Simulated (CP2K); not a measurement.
Crystal: ZrO2.

```
Zr O
1.0
     3.59610    0.00000    0.00000
     0.00000    3.59610    0.00000
     0.00000    0.00000    5.17700
Zr O
2 4
Cartesian
  3.5577 3.5870 0.0307
  1.7596 1.7890 2.6192
  3.5577 1.7890 1.0816
  3.5577 1.7890 3.6701
  1.9901 0.0453 1.3840
  1.7596 3.5870 4.1568
```

The cell isn't the ideal one: atom 5 moved 0.30 Å.

Base run:

| Property | Result |
| --- | --- |
| Program | CP2K 2026.2 |
| Functional | PBEsol |
| Potentials or basis | POTENTIAL_UZH Zr GTH-PBE-q12, O GTH-PBE-q6; DZVP-MOLOPT-PBE-GTH basis |
| Density cutoff | 11565 eV |
| k mesh | 7 × 7 × 5 |
| Occupations | fermi-dirac, width 0.05 eV |
| Spin | no spin polarisation |

Its results: band gap on the k mesh 3.81 eV, indirect (least direct gap 3.95 eV); pressure 2.6 GPa.

**Question.** After a change of settings the same cell gave: band gap on the k mesh 3.94 eV, indirect (least direct gap 4.06 eV); pressure 7.7 GPa. Which change was it?
A. functional from PBEsol to vdW-DF2
B. functional from PBEsol to OLYP
C. functional from PBEsol to LDA
D. functional from PBEsol to r2SCAN

**Answer.** B.

OLYP binds less tightly than PBEsol, so the same cell stands under more pressure.

Caveats: the potentials were made for another functional, which shifts forces and pressure; an odd mesh through Γ misses points on the zone boundary, where band edges often lie; the basis of atomic orbitals isn't converged, which shifts pressures, moduli and gaps.

Runs at the PBE level aren't shown here.

Timing: 6 timed runs behind this (inputs of 6 atoms) took 2 to 4.7 min of wall time each (median 2.1 min), on one thread of Arm Neoverse V1. Launch command: `OMP_NUM_THREADS=1 cp2k.psmp -i zro2_charges.inp -o zro2_charges.out`. The hosts were shared with other jobs, which can slow a run.
